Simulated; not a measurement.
Crystal: SiRu.

```
Ru Si
1.0
     2.91612    0.00000    0.00000
     0.00000    2.91612    0.00000
     0.00000    0.00000    2.91612
Ru Si
1 1
Cartesian
  0.0000 0.0000 0.0000
  1.4581 1.4581 1.4581
```

The cell comes from a database or a generator and needn't be the stable form of this composition.

Base run:

```yaml
Program: an electronic-structure code
Functional: PBE
Potentials_or_basis: all-electron LAPW, scalar-relativistic
Cutoff: 229 eV (chosen from the basis error)
Basis_error_allowed: 0.002 eV/atom
k_mesh: 9 × 9 × 9
Occupations: fixed
Spin: no spin polarisation
```

Its results: band gap on the k mesh none (metal or under the smearing width).

Q: The run is repeated on the same cell with these changes: k mesh from 9 × 9 × 9 to 5 × 5 × 5; occupations from fixed to fermi-dirac, width 0.03 eV. What comes out?

A: Band gap on the k mesh 0.64 eV, direct.

Caveats: some runs use coarse meshes; local fields and the highest empty bands are left out, which lowers the real part by some percent in wide-gap crystals (some runs); an odd mesh through Γ misses points on the zone boundary, where band edges often lie (some runs).

Cost: of two timed runs behind this (inputs of 2 atoms), the shorter needed 4.2 s of wall time and the longer 30 s, on one thread of Intel Xeon Platinum 8259CL (Skylake/Cascade Lake). For example: PBE single point, 4.2 s. The hosts were shared, and the program was a development build.
